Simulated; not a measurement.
# Deforming TaC

```
Ta C
1.0
     0.00000    2.23390    2.23390
     2.23390    0.00000    2.23390
     2.23390    2.23390    0.00000
Ta C
1 1
Direct
  0.00000 0.00000 0.00000
  0.50000 0.50000 0.50000
```

Atoms are numbered in the order listed.

Conventional cell: a = 4.468 Å, b = 4.468 Å, c = 4.468 Å, α = 90.00°, β = 90.00°, γ = 90.00°. Ta (atom 1) has 6 C at 2.23 Å as nearest neighbours. C (atom 2) is surrounded by 6 Ta at 2.23 Å.

Structure from Materials Project entry mp-1086 (possibly hypothetical), not relaxed further.

Spin polarisation is left out, and whether a magnetic state lies lower isn't shown here.

No spin–orbit coupling, which matters for the heavy atoms here.

Method: DFT, r2SCAN, all-electron LAPW, scalar-relativistic.

Sampling and basis: a Γ-centred 13×13×13 k mesh, Fermi–Dirac smearing of 0.05 eV, basis error target 1 meV/atom, no spin polarisation.

The unchanged cell is at -1.38 GPa.

In a metal, stresses and small energies carry noise from the k mesh.

x, y and z are the Cartesian axes of the cell as listed; fractional coordinates follow a strain, and an engineering shear is twice the off-diagonal strain component.

**Question.** One change gave: energy change +8 meV/atom; stress change (xx, yy, zz, yz, xz, xy) 0.16, 0.16, 0.16, -4.02, -4.02, -4.02 GPa, compression positive. Which change was it?
A. equal xy, yz and zx engineering shear strains of +2 %
B. xy engineering shear strain of +2 %
C. atom 2 (C) moved by (0.0212, 0.0212, 0.0000) Å

**Answer.** A. For xy engineering shear strain of +2 %: energy change +3 meV/atom; stress change (xx, yy, zz, yz, xz, xy) 0.11, 0.11, -0.06, 0.00, 0.00, -3.97 GPa, compression positive. For atom 2 (C) moved by (0.0212, 0.0212, 0.0000) Å: energy change +3 meV/atom; stress change (xx, yy, zz, yz, xz, xy) 0.21, 0.21, -0.02, 0.00, 0.00, 0.00 GPa, compression positive; change of the force on C2 (-0.253, -0.253, 0.000) eV/Å.

**Question.** What force constant does this one finite step give for C2 along its displacement (all its periodic images move with it)?

**Answer.** k = −ΔF·u/|u|² = 11.94 eV/Å², so the force pulls the atom back.

Run times: 4 timed runs behind this (inputs of 2 atoms) took 38 s to 1.7 min of wall time each, on one thread (processor not recorded). Launch command of the longest: `dft run input.yaml --threads 1 --pin off --max-ram 2048MiB --backend cpu --events-out ev --progress --plain --runs-dir out`. The program was a development build.
